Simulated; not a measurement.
The geometry is COD entry 1538210, unchecked; take it as a test cell.

An input for YbRh2 and the output that it gave: DFT, PBE, all-electron LAPW, scalar-relativistic.

```yaml
crystal:
  lattice:
    - [0.0, 3.716, 3.716]
    - [3.716, 0.0, 3.716]
    - [3.716, 3.716, 0.0]
  atoms:
    - { symbol: Yb, position: [0.5, 0.5, 0.5] }
    - { symbol: Yb, position: [0.75, 0.75, 0.75] }
    - { symbol: Rh, position: [0.125, 0.125, 0.125] }
    - { symbol: Rh, position: [0.625, 0.125, 0.125] }
    - { symbol: Rh, position: [0.125, 0.125, 0.625] }
    - { symbol: Rh, position: [0.125, 0.625, 0.125] }
kpoints:
  mp_grid: { grid: [7, 7, 7] }
  band_path:
    path:
      - [0.0, 0.0, 0.0]
      - [0.5, 0.0, 0.5]
      - [0.625, 0.25, 0.625]
      - [0.375, 0.375, 0.75]
      - [0.0, 0.0, 0.0]
      - [0.5, 0.5, 0.5]
      - [0.5, 0.25, 0.75]
      - [0.5, 0.0, 0.5]
    npoints: 8
scf:
  occupations: { method: fermi_dirac, width: 0.05 }
hamiltonian:
  xc: pbe
  pseudopotentials: { kind: all_electron, lapw: { basis_error: 0.0005 } }
output:
  forces: true
  stress: true
  eigenvalues: true
  populations: true
  dos: { projected: true, de: 0.2, e_range: [-14, 8] }
```

What the program printed:

```
Yb: projections on atomic orbitals take those of the free atom 1s2 2s2 2p6 3s2 3p6 3d10 4s2 4p6 4d10 4f14 5s2 5p6 5d0 6s2, of charge +0.00 (hamiltonian.pseudopotentials.projection_atoms)
Rh: projections on atomic orbitals take those of the free atom 1s2 2s2 2p6 3s2 3p6 3d10 4s2 4p6 4d8 5s1, of charge +0.00 (hamiltonian.pseudopotentials.projection_atoms)
LAPW: plane waves up to 9.054 Å⁻¹, error target 5.0e-4 eV per atom; small_component_spin mean_spin; Rh in spheres of 1.314 Å, 27 of its electrons in bands, Dirac shells []; Yb in spheres of 1.514 Å, 40 of its electrons in bands, Dirac shells []
Engine: dft
Pseudopotentials: kind: all_electron
Pseudopotential: Yb, LAPW, valence charge 40, Koelling and Harmon's equation, gaussian nucleus
Pseudopotential: Rh, LAPW, valence charge 27, Koelling and Harmon's equation, gaussian nucleus
Functional definition: PBE
  parameter kappa = 0.804
  parameter beta = 0.06672455060314922
  exchange = pbe_x(kappa = kappa, mu = beta*pi^2/3)
  correlation = pbe_c(beta = beta)
Crystal: 6 atoms, lattice volume = 102.626 Å³
Basis set: ecut = 312.29970209794135 eV, 1243 PW (Γ), exchange–correlation at level 2
Bands: 113, of which v1, the nominal top of the filled ones, is band 94 counted from 1 (93 counted from 0)
Symmetry: 48 space group operations
Space group: Fd-3m (ITA 227), of the structure as read, at distance tolerance 4.7e-5 Å
k-points: 20 of 343
Non-local potential: Yb, projectors of the file, none
Non-local potential: Rh, projectors of the file, none
Initial density: superposition of atomic densities (chi_scale 0.1, normalization cell)
Initial wavefunctions: plane waves of lowest kinetic energy (no species holds an atomic orbital)
Functional: x = pbe(κ = 0.804, μ = 0.2195149727645171), c = pbe(β = 0.06672455060314922)
iter 1 solved again at ethr=5.40e-2 eV; its pass at ethr=1.00e-1 eV (dr2=1.02e2 eV) is discarded
SCF iter   1: F=—  HF=-1285858.723816 eV  |F-HF|=—  |Δ(HF+E_count)|=         —  Δρ=1.83e-1  dr2=1.02e2  ethr=5.40e-2  ⟨swp⟩=2.0  Hψ=12911  notcnv=0
preconditioner: auto → Kerker (q_TF=auto, 3.018 Å⁻¹)  [metal: Δε(μ)=0.004 eV  Ē_g=10.055 eV  σ=0.050 eV  W_gap=0.02  n_scr=58 (ndim 8)  ℏωp=32.8 eV  f_vac=0.000  D(μ)=68.12/eV (n_scr^D=2276)]
SCF iter   2: F=—  HF=-1286416.846901 eV  |F-HF|=—  |Δ(HF+E_count)|=    5.58e2  Δρ=4.97e-1  dr2=8.38e2  ethr=5.40e-2  ⟨swp⟩=2.8  Hψ=6408  notcnv=0  recentre
iter 3 solved again at ethr=3.69e-3 eV; its pass at ethr=5.40e-2 eV (dr2=6.93e0 eV) is discarded
SCF iter   3: F=—  HF=-1285896.567376 eV  |F-HF|=—  |Δ(HF+E_count)|=    5.20e2  Δρ=4.80e-2  dr2=6.93e0  ethr=3.69e-3  ⟨swp⟩=2.0  Hψ=11214  notcnv=0
SCF iter   4: F=—  HF=-1285870.901789 eV  |F-HF|=—  |Δ(HF+E_count)|=    2.57e1  Δρ=4.49e-2  dr2=5.91e0  ethr=3.68e-3  ⟨swp⟩=2.0  Hψ=6231  notcnv=0
SCF iter   5: F=—  HF=-1285841.476008 eV  |F-HF|=—  |Δ(HF+E_count)|=    2.94e1  Δρ=2.06e-2  dr2=9.23e-1  ethr=3.15e-3  ⟨swp⟩=2.3  Hψ=6340  notcnv=0
SCF iter   6: F=—  HF=-1285840.543210 eV  |F-HF|=—  |Δ(HF+E_count)|=         —  Δρ=2.17e-2  dr2=1.31e0  ethr=4.91e-4  ⟨swp⟩=2.0  Hψ=6997  notcnv=0
the basis was enlarged: its passes take 2.0 MiB over the memory plan, 2 of 2 planned eigensolver slots
SCF iter   7: F=—  HF=-1285845.752183 eV  |F-HF|=—  |Δ(HF+E_count)|=    5.21e0  Δρ=1.25e-1  dr2=5.42e1  ethr=4.91e-4  ⟨swp⟩=2.7  Hψ=6554  notcnv=0  recentre
SCF iter   8: F=—  HF=-1285839.507031 eV  |F-HF|=—  |Δ(HF+E_count)|=    6.25e0  Δρ=4.50e-2  dr2=7.33e0  ethr=4.91e-4  ⟨swp⟩=2.0  Hψ=6274  notcnv=0
SCF iter   9: F=—  HF=-1285839.054935 eV  |F-HF|=—  |Δ(HF+E_count)|=   4.52e-1  Δρ=2.87e-2  dr2=2.98e0  ethr=4.91e-4  ⟨swp⟩=2.0  Hψ=5998  notcnv=0
SCF iter  10: F=—  HF=-1285838.808745 eV  |F-HF|=—  |Δ(HF+E_count)|=   2.46e-1  Δρ=1.38e-2  dr2=6.73e-1  ethr=4.91e-4  ⟨swp⟩=2.0  Hψ=5994  notcnv=0
SCF iter  11: F=—  HF=-1285838.785136 eV  |F-HF|=—  |Δ(HF+E_count)|=   2.36e-2  Δρ=1.17e-2  dr2=4.75e-1  ethr=3.58e-4  ⟨swp⟩=2.0  Hψ=6006  notcnv=0
SCF iter  12: F=—  HF=-1285838.790379 eV  |F-HF|=—  |Δ(HF+E_count)|=   5.24e-3  Δρ=1.16e-2  dr2=4.58e-1  ethr=2.53e-4  ⟨swp⟩=2.0  Hψ=6027  notcnv=0
SCF iter  13: F=—  HF=-1285838.719302 eV  |F-HF|=—  |Δ(HF+E_count)|=   7.11e-2  Δρ=3.05e-3  dr2=3.54e-2  ethr=2.44e-4  ⟨swp⟩=2.0  Hψ=5991  notcnv=0
SCF iter  14: F=—  HF=-1285838.717086 eV  |F-HF|=—  |Δ(HF+E_count)|=   2.22e-3  Δρ=1.75e-3  dr2=1.13e-2  ethr=1.88e-5  ⟨swp⟩=2.0  Hψ=6697  notcnv=0
SCF iter  15: F=—  HF=-1285838.720086 eV  |F-HF|=—  |Δ(HF+E_count)|=   3.00e-3  Δρ=3.26e-3  dr2=3.56e-2  ethr=6.00e-6  ⟨swp⟩=2.0  Hψ=6697  notcnv=0  recentre
SCF iter  16: F=—  HF=-1285838.715914 eV  |F-HF|=—  |Δ(HF+E_count)|=   4.17e-3  Δρ=4.26e-4  dr2=4.96e-4  ethr=6.00e-6  ⟨swp⟩=2.0  Hψ=6681  notcnv=0
SCF iter  17: F=—  HF=-1285838.715882 eV  |F-HF|=—  |Δ(HF+E_count)|=   3.16e-5  Δρ=3.26e-4  dr2=1.72e-4  ethr=2.64e-7  ⟨swp⟩=2.0  Hψ=6697  notcnv=0
SCF iter  18: F=—  HF=-1285838.715868 eV  |F-HF|=—  |Δ(HF+E_count)|=   1.38e-5  Δρ=1.30e-4  dr2=2.00e-5  ethr=9.15e-8  ⟨swp⟩=2.0  Hψ=6697  notcnv=0
SCF iter  19: F=—  HF=-1285838.715880 eV  |F-HF|=—  |Δ(HF+E_count)|=   1.13e-5  Δρ=1.66e-4  dr2=1.00e-4  ethr=1.06e-8  ⟨swp⟩=2.0  Hψ=6697  notcnv=0
SCF iter  20: F=—  HF=-1285838.715875 eV  |F-HF|=—  |Δ(HF+E_count)|=   4.34e-6  Δρ=1.27e-4  dr2=5.32e-5  ethr=1.06e-8  ⟨swp⟩=2.0  Hψ=6697  notcnv=0
SCF iter  21: F=—  HF=-1285838.715873 eV  |F-HF|=—  |Δ(HF+E_count)|=   2.78e-6  Δρ=8.71e-5  dr2=2.55e-5  ethr=1.06e-8  ⟨swp⟩=2.0  Hψ=6697  notcnv=0
SCF iter  22: F=—  HF=-1285838.715870 eV  |F-HF|=—  |Δ(HF+E_count)|=   2.41e-6  Δρ=1.59e-5  dr2=8.02e-7  ethr=1.06e-8  ⟨swp⟩=2.0  Hψ=6689  notcnv=0
SCF iter  23: F=—  HF=-1285838.715870 eV  |F-HF|=—  |Δ(HF+E_count)|=   6.05e-9  Δρ=1.43e-5  dr2=7.37e-7  ethr=4.27e-10  ⟨swp⟩=2.0  Hψ=6697  notcnv=0
SCF iter  24: F=—  HF=-1285838.715870 eV  |F-HF|=—  |Δ(HF+E_count)|=   3.31e-8  Δρ=9.77e-6  dr2=3.52e-7  ethr=3.92e-10  ⟨swp⟩=2.0  Hψ=6697  notcnv=0
SCF iter  25: F=-1285838.715870 eV  HF=-1285838.715870 eV  |F-HF|=9.57e-8  |Δ(HF+E_count)|=   2.93e-8  Δρ=2.76e-6  dr2=2.85e-8  ethr=1.87e-10  ⟨swp⟩=2.0  Hψ=6697  notcnv=0
SCF 1 converged in 25 iterations: F = -1285838.715870 eV  dr2 = 2.85e-8
NSCF: frozen V_eff on 57 k-points
SCF converged after 25 iterations
Free energy (F): -1285838.715870 eV
Harris-Foulkes:  -1285838.715870 eV  (|F-HF|=9.57e-8)
Internal energy: -1285838.587349 eV  (E = F + TS)
E sigma→0 (E₀):  -1285838.651609 eV
Entropy (-TS):   -0.128521 eV (-21.420 meV/atom)
Fermi energy:    21.268104 eV
--- Per-component energies (eV) ---
  E_band       = -17706.362414
  E_kinetic    = 1388512.703512
  E_xc         = -31130.929416
  E_electrostatic = -2643220.361445  (all electrons and nuclei)
  E_smearing   = -0.128521  (= −TS)
  E_closure    = 0.000000  (closes the sum)
  E_atoms      = -1285802.994762  (free atoms, spherical and without spin; not in F)
  Σ components = -1285838.715870   (vs F -1285838.715870, Δ=0.00e0)
  Basis errors (estimates in eV, not in F): energy 1.2e-4 per atom: plane waves 8.2e-5 (4.2e-5 summed), levels above the bands 2.1e-96, relativity 3.9e-8, radial functions 3.6e-5, core shells 6.2e-7; eigenvalues (radial functions only) 4.8e-7; not estimated: angular momenta, meshes, grids; target (lapw.basis_error) 5.0e-4; muffin-tin radii Rh 1.314 Å, Yb 1.514 Å
--- Forces (eV/Å), atoms counted from 1 ---
  atom   1  Yb     0.00000000     0.00000000     0.00000000
  atom   2  Yb     0.00000000    -0.00000000     0.00000000
  atom   3  Rh     0.00000000    -0.00000000     0.00000000
  atom   4  Rh     0.00000000    -0.00000000    -0.00000000
  atom   5  Rh    -0.00000000     0.00000000     0.00000000
  atom   6  Rh     0.00000000     0.00000000     0.00000000
  max |Σ_I F_I| component: 2.31e-17 eV/Å
--- Stress (GPa, compression-positive) ---
        5.803307      -0.000000       0.000000
       -0.000000       5.803307       0.000000
        0.000000       0.000000       5.803307
  P = ⅓ Tr σ = 5.8033 GPa (58.033 kbar)
--- Band table (eV; the first three rows and the last of 20) ---
  k-point 0: bands = ["-314.2673", "-314.2673", "-314.2673", "-314.2673", "-314.2673", "-314.2673", "-274.9520", "-274.9520", "-274.9520", "-274.9520", "-274.9520", "-274.9520", "-274.9520", "-274.9520", "-274.9399", "-274.9399", "-274.9399", "-274.9399", "-274.8894", "-274.8894", "-274.8894", "-274.8894", "-274.8894", "-274.8894", "-274.8894", "-274.8894", "-154.1065", "-154.1065", "-154.1065", "-154.1065", "-154.0786", "-154.0786", "-154.0786", "-154.0786", "-154.0786", "-154.0786", "-56.8784", "-56.7764", "-56.7764", "-56.7764", "-29.8391", "-29.7689", "-25.3772", "-24.9101", "-24.9101", "-24.9101", "-24.7343", "-24.7343", "-24.4957", "-24.4957", "-24.4957", "-24.4644", "-24.4644", "-24.4644", "-2.2849", "-2.2849", "-2.2849", "-1.9365", "-1.9365", "-1.9365", "14.4742", "15.6992", "16.6628", "16.6628", "16.6628", "17.6533", "17.6533", "18.0080", "18.0080", "18.0080", "20.4602", "20.4602", "20.4602", "20.5861", "20.5861", "20.5861", "20.7862", "20.7862", "20.8728", "20.8793", "20.8793", "20.8793", "20.9511", "20.9511", "20.9511", "20.9726", "21.1019", "21.1019", "21.1019", "21.1517", "21.1517", "21.1517", "21.9004", "21.9004", "22.5053", "22.5053", "22.5053", "22.9064", "22.9064", "22.9064", "23.7057", "25.0846", "25.0846", "25.0846", "29.0016", "29.0016", "29.6311", "30.7230", "31.7505", "31.7505", "31.7505", "32.1343", "32.1343"]
  k-point 1: bands = ["-314.2673", "-314.2673", "-314.2673", "-314.2673", "-314.2673", "-314.2673", "-274.9520", "-274.9520", "-274.9520", "-274.9520", "-274.9520", "-274.9520", "-274.9520", "-274.9520", "-274.9399", "-274.9399", "-274.9399", "-274.9399", "-274.8894", "-274.8894", "-274.8894", "-274.8894", "-274.8894", "-274.8894", "-274.8894", "-274.8894", "-154.1065", "-154.1065", "-154.1065", "-154.1065", "-154.0786", "-154.0786", "-154.0786", "-154.0786", "-154.0786", "-154.0786", "-56.8747", "-56.7801", "-56.7764", "-56.7764", "-29.8367", "-29.7715", "-25.3532", "-24.9069", "-24.8997", "-24.8997", "-24.7286", "-24.7286", "-24.5246", "-24.5025", "-24.5025", "-24.4743", "-24.4743", "-24.4644", "-2.2906", "-2.2906", "-2.2806", "-1.9441", "-1.9299", "-1.9299", "14.6911", "15.8587", "16.7247", "16.7714", "16.7714", "17.7161", "17.7161", "17.8916", "18.0608", "18.0608", "20.2305", "20.3367", "20.3367", "20.4370", "20.4370", "20.5300", "20.6689", "20.6689", "20.8630", "20.9022", "20.9022", "20.9183", "20.9359", "20.9531", "20.9895", "20.9895", "20.9949", "20.9949", "21.0583", "21.0875", "21.0875", "21.1560", "21.7446", "21.7446", "22.1176", "22.5491", "22.5491", "22.9063", "23.0594", "23.4325", "23.4325", "24.9447", "24.9447", "25.7882", "28.7996", "28.7996", "30.0417", "30.2511", "31.0459", "31.6249", "31.6249", "31.7664", "31.7664"]
  k-point 2: bands = ["-314.2673", "-314.2673", "-314.2673", "-314.2673", "-314.2673", "-314.2673", "-274.9520", "-274.9520", "-274.9520", "-274.9520", "-274.9520", "-274.9520", "-274.9520", "-274.9520", "-274.9399", "-274.9399", "-274.9399", "-274.9399", "-274.8894", "-274.8894", "-274.8894", "-274.8894", "-274.8894", "-274.8894", "-274.8894", "-274.8894", "-154.1065", "-154.1065", "-154.1065", "-154.1065", "-154.0786", "-154.0786", "-154.0786", "-154.0786", "-154.0786", "-154.0786", "-56.8650", "-56.7899", "-56.7764", "-56.7764", "-29.8305", "-29.7782", "-25.2938", "-24.8955", "-24.8762", "-24.8762", "-24.7078", "-24.7078", "-24.5993", "-24.5398", "-24.5398", "-24.4830", "-24.4830", "-24.4644", "-2.3024", "-2.3024", "-2.2795", "-1.9518", "-1.9158", "-1.9158", "15.2436", "16.2859", "16.8993", "17.0267", "17.0267", "17.6769", "17.8958", "17.8958", "18.2728", "18.2728", "19.5727", "19.8300", "19.8300", "20.0550", "20.0550", "20.4344", "20.5392", "20.5637", "20.5637", "20.8541", "20.8876", "20.8876", "20.9360", "20.9360", "20.9421", "20.9741", "20.9874", "20.9874", "20.9908", "21.1190", "21.1280", "21.1280", "21.1675", "21.2237", "21.2237", "22.9061", "23.0183", "23.2725", "23.2725", "23.8865", "23.8865", "24.7040", "24.7040", "26.1654", "28.5100", "28.5100", "29.2189", "30.5727", "30.5727", "30.7313", "31.2244", "32.0038", "32.0038"]
  k-point 19: bands = ["-314.2673", "-314.2673", "-314.2673", "-314.2673", "-314.2673", "-314.2673", "-274.9520", "-274.9520", "-274.9520", "-274.9520", "-274.9520", "-274.9520", "-274.9520", "-274.9520", "-274.9399", "-274.9399", "-274.9399", "-274.9399", "-274.8894", "-274.8894", "-274.8894", "-274.8894", "-274.8894", "-274.8894", "-274.8894", "-274.8894", "-154.1065", "-154.1065", "-154.1065", "-154.1065", "-154.0786", "-154.0786", "-154.0786", "-154.0786", "-154.0786", "-154.0786", "-56.8346", "-56.8205", "-56.7764", "-56.7764", "-29.8098", "-29.7998", "-25.1098", "-25.0206", "-24.7891", "-24.7863", "-24.7097", "-24.6789", "-24.6415", "-24.6151", "-24.5493", "-24.5452", "-24.5385", "-24.4941", "-2.3658", "-2.3458", "-2.1490", "-2.0770", "-1.8728", "-1.8585", "16.6637", "17.2478", "17.3515", "17.4998", "17.6638", "17.8502", "18.0698", "18.1214", "18.3766", "18.5115", "18.7302", "18.8774", "19.1314", "19.1359", "19.5217", "19.7407", "20.0254", "20.1765", "20.1800", "20.3292", "20.8432", "20.8686", "20.9152", "20.9267", "20.9302", "20.9458", "20.9781", "20.9889", "20.9971", "21.0296", "21.0352", "21.0358", "21.0735", "21.0798", "21.2966", "21.5644", "22.1907", "22.7424", "24.5597", "24.5790", "24.7592", "24.9582", "26.1868", "26.4629", "27.3380", "27.7196", "28.0441", "28.2716", "30.7397", "31.2564", "31.8106", "32.2006", "34.0328"]
--- Löwdin populations: 6 sites ---
  site symbol       q [e]
     0     Yb     70.2031
     1     Yb     70.2031
     2     Rh     44.8285
     3     Rh     44.8285
     4     Rh     44.8285
     5     Rh     44.8285
  spilling = 0.000874 (of n_electrons = 320.000000)
```

Semilocal functionals without a Hubbard term describe localised f shells poorly; where the shell is localised, the real material differs.

The run behind this (6 atoms in its input) took 71 s of wall time on 2 threads (processor not recorded). The program was a development build.
